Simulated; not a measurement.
## Stiffness of TlI from strained cells

```yaml
crystal:
  lattice:
    - [4.19800, 0.00000, 0.00000]
    - [0.00000, 4.19800, 0.00000]
    - [0.00000, 0.00000, 4.19800]
  atoms:
    - { symbol: Tl, position: [0.00000, 0.00000, 0.00000] }
    - { symbol: I, position: [0.50000, 0.50000, 0.50000] }
```

Atom numbers follow the list: Tl1, I2.

The cell is COD entry 9008795, as deposited and not checked against the literature; nothing was relaxed.

No spin–orbit coupling, which matters for the heavy atoms here.

The calculation used DFT, PBE, all-electron LAPW, scalar-relativistic.

Sampling and basis: a Γ-centred 6×6×6 k mesh, Fermi–Dirac smearing of 0.03 eV, basis error target 0.5 meV/atom, no spin polarisation.

The unstrained cell is at 1.21 GPa. Large strains and very small stresses are left out. Each strain is applied once, with fractional coordinates held (clamped ions), and σ below is the change of stress, positive in tension. One finite strain gives stress–strain coefficients at this pressure with an error of the order of the strain times third-order constants, a few per cent for each per cent of strain.

Task: Estimate the stiffness probed by this change, and the stress that it gives: z strained by -1.5 % at fixed volume.

Result: σzz − σxx = -0.56 GPa and εzz − εxx = -0.0226, so C11 − C12 = (σzz − σxx)/(εzz − εxx) = 25 GPa.

Cost: of two timed runs behind this (inputs of 2 atoms), the shorter took 9.6 s of wall time and the longer 26 s, on one thread of AMD EPYC 7R43 (Zen 3) or Arm Neoverse V1. Launch command: `dft run input.yaml --threads 1 --pin off --max-ram 2048MiB --backend cpu --events-out ev --progress --plain --runs-dir out`. The hosts were shared with other jobs. The program was a development build.
